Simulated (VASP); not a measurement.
Wanted: the native input for a VASP 6.6.1 run.

| Quantity | Value |
| --- | --- |
| Task | relaxation of cell and atoms |
| Functional | PBE |
| Potentials or basis | VASP PAW PBE potentials, release 64 (Ge_d, Pt) |
| Cutoff | 600 eV |
| k mesh | 3 × 3 × 6 |
| Occupations | gaussian, width 0.1 eV |
| Spin | no spin polarisation |
| Dipole correction | no |
| Further INCAR settings | ALGO = Fast; EDIFF = 1e-06; IBRION = 2; EDIFFG = -0.04; NSW = 90; ISIF = 3 |

The structure of GePt2 lies in POSCAR:

```
GePt2
1.0
    6.7439870800      0.0000000000      0.0000000000
   -3.3719935400      5.8404641200      0.0000000000
    0.0000000000      0.0000000000      3.5409627000
Ge Pt
3 6
Direct
    0.6666666900      0.3333333400      0.0000000000
    0.3333333400      0.6666666900      0.0000000000
    0.0000000000      0.0000000000      0.5000000000
    0.6218124000      0.0000000000      0.5000000000
    0.3781876000      0.3781876000      0.5000000000
    0.0000000000      0.6218124000      0.5000000000
    0.0000000000      0.2830725000      0.0000000000
    0.7169275300      0.7169275300      0.0000000000
    0.2830725000      0.0000000000      0.0000000000
```

The cell comes from a database or a generator and needn't be the stable form of this composition.

The input as run:

INCAR

```
  PREC = Accurate
  ENCUT = 600
  EDIFF = 1E-6
  ISMEAR = 0
  SIGMA = 0.1
  LREAL = False
  LASPH = True
  NELM = 100
  ALGO = Fast
  ISIF = 3
  LWAVE = False
  LCHARG = False
  GGA = PE
  IBRION = 2
  NSW = 90
  EDIFFG = -0.04
```

KPOINTS

```
regular mesh
0
Gamma
  3 3 6
```

Potentials or basis: VASP PAW PBE potentials, release 64 (Ge_d, Pt).

Run with:

```bash
$ cat potpaw_PBE.64/Ge_d/POTCAR potpaw_PBE.64/Pt/POTCAR > POTCAR
$ mpirun -np 1 vasp_std > vasp.out
```

It gave:

The relaxed volume is 15.86 Å³/atom, the relaxed cell is a = 6.873 Å, b = 6.873 Å, c = 3.488 Å, α = 90.00°, β = 90.00°, γ = 120.00° and the space group after relaxing (to 0.05 Å) is P-62m (No. 189). The energy gained by relaxing is 7.8 meV/atom, the ionic steps are 12 and the pressure after relaxing is -0.2 GPa. The largest force after relaxing is 0.026 eV/Å. The band gap on the k mesh is none (metal or under the smearing width).

Run time: 10 min on 1 thread of Intel(R) Xeon(R) 6975P-C (Granite Rapids) (shared host), peak memory 0.35 GiB.
